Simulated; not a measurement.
TiSi, space group Cmmm, a dry run that shows the plan

With the program's Python interface.

Run as a notebook:

In [1]:
```python
from dataclasses import replace
import warnings

import dft as az
```

In [2]:
```python
FUNCTIONAL = 'PBE'
KSPACING = 0.29
SIGMA = 0.1
```

In [3]:
```python
warnings.simplefilter('ignore', az.DeckWarning)

system = (
    az.Lattice.from_parameters(3.632356, 4.235248, 3.803934, alpha=90, beta=90, gamma=90)
    .space_group(65, hermann_mauguin='Cmmm')
    .atom('Ti', [0.5, 0.0, 0.0])
    .atom('Si', [0.0, 0.0, 0.5])
    .primitive()
)
```

In [4]:
```python
[site.symbol for site in system.resolved().sites]
```
Out [4]:
```text
['Ti', 'Si']
```

In [5]:
```python
base = (
    system.calculation()
    .functional(FUNCTIONAL)
    .kpoints(spacing=KSPACING)
    .occupations(az.OccupationsMethod.COLD, width=SIGMA)
)
for repeats in [(1, 1, 1), (2, 1, 1), (2, 2, 1), (2, 2, 2)]:
    told = replace(base, crystal=system.supercell(*repeats)).session().plan(dry_run=True).describe()
    print(repeats, 'bands', told.n_bands, 'plane waves', tuple(told.n_pw_range), 'k-points', len(told.kweights), 'grid', tuple(told.fft_dense), 'operations', told.n_sym_ops)
```
```text
(1, 1, 1) bands 12 plane waves (556, 582) k-points 84 grid (20, 20, 27) operations 8
(2, 1, 1) bands 20 plane waves (1124, 1160) k-points 72 grid (40, 20, 27) operations 8
(2, 2, 1) bands 40 plane waves (2256, 2307) k-points 28 grid (40, 40, 27) operations 32
(2, 2, 2) bands 80 plane waves (4558, 4596) k-points 14 grid (40, 40, 54) operations 64
```

The structure comes from a database and needn't be a stable phase.

Cost: the run behind this (2 atoms in its input) took 0.6 s of wall time on one thread of AMD EPYC 9R45 (Zen 5). The host was shared, so the time is rough. The program was a development build.
